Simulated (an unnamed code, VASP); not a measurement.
# Two plane-wave programs on CdO (Monteponite)

```
CELL_PARAMETERS angstrom
0.00000 2.34950 2.34950
2.34950 0.00000 2.34950
2.34950 2.34950 0.00000
ATOMIC_POSITIONS crystal
Cd 0.00000 0.00000 0.00000
O 0.50000 0.50000 0.50000
```

Alike in both runs: task relaxation of cell and atoms; functional PBEsol; dispersion D4; k mesh 10 × 10 × 10; occupations fermi-dirac, width 0.05 eV; no spin polarisation.

|  | VASP | unnamed code |
| --- | --- | --- |
| version | VASP 6.6.1 | unnamed code |
| potentials or method | VASP PAW PBE potentials, release 64 (Cd, O) | unnamed-code PAW |
| plane-wave cutoff (eV) | 600 | 420 |
| valence electrons in the cell | 18 | 26 |

The unnamed code gave:

| Item | Value |
| --- | --- |
| relaxed volume (Å³/atom) | 12.71 |
| relaxed cell length with the largest relative difference (Å) | 3.300 |
| energy change over the relaxation (meV/atom) | -2 |

Task: Estimate VASP's values.

Result: Relaxed volume (Å³/atom): 12.83; relaxed cell length with the largest relative difference (Å): 3.311; energy change over the relaxation (meV/atom): -1.

The two sets of potentials don't hold the same shells in valence.

Caveats: the PAW data sets were made with another functional, which shifts forces and pressure a little (VASP); pairwise dispersion overbinds metals, which lowers pressure and volume (VASP); the plane-wave basis is chosen anew once the cell has moved, so the energies of steps on either side of that aren't comparable (unnamed code); the pressure holds a Pulay correction of +0.5 GPa for the finite cutoff (unnamed code); the PAW data sets come from PBE, with cores solved anew for the run's functional, which leaves a small shift of forces and pressure (unnamed code).

Cost of the runs:

|  | VASP | unnamed code |
| --- | --- | --- |
| wall time | not given | 4.9 s |
| run on | 1 core | 2 threads |
| processor | Intel Xeon 6975P-C (Granite Rapids) | Arm Neoverse V1 |
| launch command | `mpirun -np 1 vasp_std > vasp.out` | `dft run input.yaml --threads 2 --pin off --max-ram 5632MiB --backend cpu --events-out ev --progress --plain --runs-dir out` |

Each time is that of a single run on a shared host, so it is rough. The unnamed code's time covers its whole relaxation, of 6 steps. The unnamed code was a development build.
